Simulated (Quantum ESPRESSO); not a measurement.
**BaO in Quantum ESPRESSO: the effect of functional**

Crystal: BaO.

```
CELL_PARAMETERS angstrom
0.00000 2.75000 2.75000
2.75000 0.00000 2.75000
2.75000 2.75000 0.00000
ATOMIC_POSITIONS crystal
Ba 0.00000 0.00000 0.00000
O 0.50000 0.50000 0.50000
```

Alike in all runs:

```yaml
Program: Quantum ESPRESSO 7.5
Task: dielectric tensor
Cutoff: 1143 eV
Density_cutoff: 4572 eV
k_mesh: 6 × 6 × 6, shifted
Occupations: fermi-dirac, width 0.05 eV
Spin: no spin polarisation
```

Problem. One run gave: pressure -2.1 GPa; dielectric constant 4.30 mean. Which functional did it use?
A. BLYP
B. WC
C. PBEsol
D. AM05
E. LDA

Solution. E.

```csv
functional,potentials or basis,pressure (GPa),dielectric constant (mean)
LDA,PseudoDojo 0.4.1 SR LDA standard,-2.1,4.30
PBEsol,PseudoDojo 0.4.1 SR PBEsol standard,0.3,4.32
WC,PseudoDojo 0.4.1 SR PBE standard,0.5,4.34
BLYP,PseudoDojo 0.4.1 SR PBE standard,7.2,4.11
AM05,PseudoDojo 0.4.1 SR PBE standard,1.4,4.30
```

Caveats: this release of the barium file is off; the potentials were made for another functional, which shifts forces and pressure (some runs); the cell is more than 3 GPa from zero pressure, which shifts response properties (some runs).

Runs at the PBE level aren't shown here.

Run times: 5 timed runs behind this (inputs of 2 atoms) took 2.5 to 3.7 min of wall time each (median 2.9 min), on one thread of AMD EPYC 7R43 (Zen 3). The hosts were shared, so the times are rough.
